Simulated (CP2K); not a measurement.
Runs of CP2K 2026.2 on TaSe2. The structure is trigonal, space group P-3m1 (No. 164). Conventional cell: a = 3.510 Å, b = 3.510 Å, c = 6.600 Å, α = 90.00°, β = 90.00°, γ = 120.00°. Ta (site symmetry -3m) is surrounded by 6 Se at 2.60 Å. Se (site symmetry 3m) has 3 Ta at 2.60 Å as nearest neighbours. The cell is a database's computed one.

```csv
level,U,PLUS_U_METHOD,gap on the mesh (eV),largest force (eV/Å)
PBE+U,Ta d U = 6.0 eV,MULLIKEN,none,0.01
PBE+U,Ta d U = 8.0 eV,MULLIKEN,none,0.10
PBE,-,-,none,(a)
PBE+U,Ta d U = 2.0 eV,MULLIKEN,none,0.22
PBE+U,Ta d U = 4.0 eV,MULLIKEN,none,(b)
```

Alike in all rows: task single point; potentials or basis GTH_POTENTIALS Ta GTH-PBE-q13, Se GTH-PBE-q6; DZVP-MOLOPT-SR-GTH basis; no spin polarisation; cell as given; k mesh 7 × 7 × 3; smearing fermi-dirac 0.05 eV.

Estimate the missing entries.

(a) 0.28; (b) 0.11.

Caveats: the basis of atomic orbitals isn't converged, which shifts pressures, moduli and gaps; this program's U acts on Mulliken populations of all basis functions of the shell, so it isn't the U of plane-wave codes (some runs); energies scatter by some meV and the pressure isn't listed (some runs); U without spin polarisation on a metal has little footing (some runs).

A k mesh can miss the band edges, and the runs leave out spin-orbit coupling on Se, Ta.

A gap of «none» marks a metal or a gap under the smearing width.

Wall-clock times with 3 atoms in the input: PBE single point, 24 s; PBE+U single point (4 runs), 25 to 38 s each. They ran on one thread of Arm Neoverse V2. Launch command: `OMP_NUM_THREADS=1 cp2k.psmp -i tase2_scf.inp -o tase2_scf.out`. The times give a sense of scale, and aren't a controlled comparison. The hosts were shared with other jobs, which can slow a run.
